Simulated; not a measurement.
Pb under changes of volume

One of the cells (29.314 Å³/atom); the others are scaled copies at fixed shape and fractional positions:

```
Pb
1.0
     3.48000    0.00000    0.00000
    -1.74000    3.01377    0.00000
     0.00000    0.00000    5.59000
Pb
2
Direct
  0.66667 0.33333 0.75000
  0.33333 0.66667 0.25000
```

This isn't the form of Pb at room conditions, which is fcc.

- Program: an electronic-structure code
- Functional: r2SCAN
- Potentials or basis: all-electron LAPW, scalar-relativistic
- Cutoff: 161 eV (chosen from the basis error)
- Basis error allowed: 0.001 eV/atom
- k mesh: 9 × 9 × 5
- Occupations: fermi-dirac, width 0.05 eV
- Spin: no spin polarisation

```tsv
volume (Å³/atom)	energy over the lowest point (meV/atom)	pressure (GPa)
27.555	66.95	6.9
28.141	44.39	5.4
28.727	27.12	4.1
29.314	14.59	2.9
29.900	?	?
30.486	1.53	0.9
31.073	0.00	0.1
```

Question: What does the run at 29.900 Å³/atom give?

Answer: Energy over the lowest point 6.24 meV/atom; pressure 1.8 GPa.

Worked out: A Birch-Murnaghan fit of order 3 (a polynomial in V^(-2/3)) to the other rows has its minimum at 31.08 Å³/atom, just outside them, with B0 = V·E''(V) = 41 GPa and B' = 5.9 at fixed shape and positions, which overstates the stiffness. It gives 6.23 meV/atom at 29.900 Å³/atom, against the run's 6.24, and -dE/dV = 1.8 GPa, against 1.8.

Energies are extrapolated to zero smearing.

Cost: 7 timed runs behind this (r2SCAN single point; inputs of 2 atoms) took 26 to 31 s of wall time each (median 29 s), on one thread of Intel Xeon at 2.5 GHz (Skylake/Cascade Lake). Launch command: `dft run input.yaml --threads 1 --pin off --max-ram 3072MiB --backend cpu --events-out ev --progress --plain --runs-dir out`. The hosts were shared with other jobs. The program was a development build.
